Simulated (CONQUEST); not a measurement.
The system is CaF2.

```
Ca F
1.0
     3.02289    0.00000    0.00000
     0.00000    3.74957    0.00000
     0.00000    0.00000    3.74957
Ca F
1 2
Direct
  0.50000 0.00000 0.00000
  0.00000 0.00000 0.50000
  0.00000 0.50000 0.00000
```

The cell comes from a database or a generator and needn't be the stable form of this composition.

| Property | Result |
| --- | --- |
| Program | CONQUEST 1.3 |
| Task | single point |
| Functional | PBEsol |
| Potentials or basis | PseudoDojo NC PBEsol, DZP, grid cutoff 150 Ha |
| k mesh | 9 × 7 × 7 |
| Occupations | fermi-dirac, width 0.05 eV |
| Spin | no spin polarisation |

On this cell: pressure -3.9 GPa; largest force under 0.003 eV/Å; band gap on the k mesh 4.91 eV, indirect (least direct gap 5.48 eV).

The same run follows on a disturbed copy (atoms moved at random, drawn with an rms of 0.05 Å):

```xyz
3
Lattice="3.0229 0.0000 0.0000 0.0000 3.7496 0.0000 0.0000 0.0000 3.7496" Properties=species:S:1:pos:R:3 pbc="T T T"
Ca    1.5483    0.0254    0.0087
F     0.0300    3.7097    1.8842
F     0.0009    1.8963    3.7048
```

Task: What changes?

Result: The energy moves by +4.4 meV/atom; pressure -4.4 GPa; largest force 0.279 eV/Å; band gap on the k mesh 4.91 eV, indirect (least direct gap 5.47 eV).

Forces on the atoms (eV/Å):
```
Ca  -0.053 -0.058 -0.038
F    0.019  0.239 -0.142
F    0.026 -0.169  0.193
```

Stress tensor (GPa, compression positive):
```
-3.87 -0.07 -0.01
-0.07 -4.59 -0.04
-0.01 -0.04 -4.69
```

Caveats: an odd mesh through Γ misses points on the zone boundary, where band edges often lie; the basis of atomic orbitals isn't converged, which shifts pressures, moduli and gaps.

Of two timed runs behind this (PBEsol single point), the shorter needed 2.4 min of wall time and the longer 2.5 min, on one thread of Intel Xeon Platinum 8259CL (Skylake/Cascade Lake). Launch command: `OMP_NUM_THREADS=1 Conquest`. The hosts were shared with other jobs, which can slow a run.
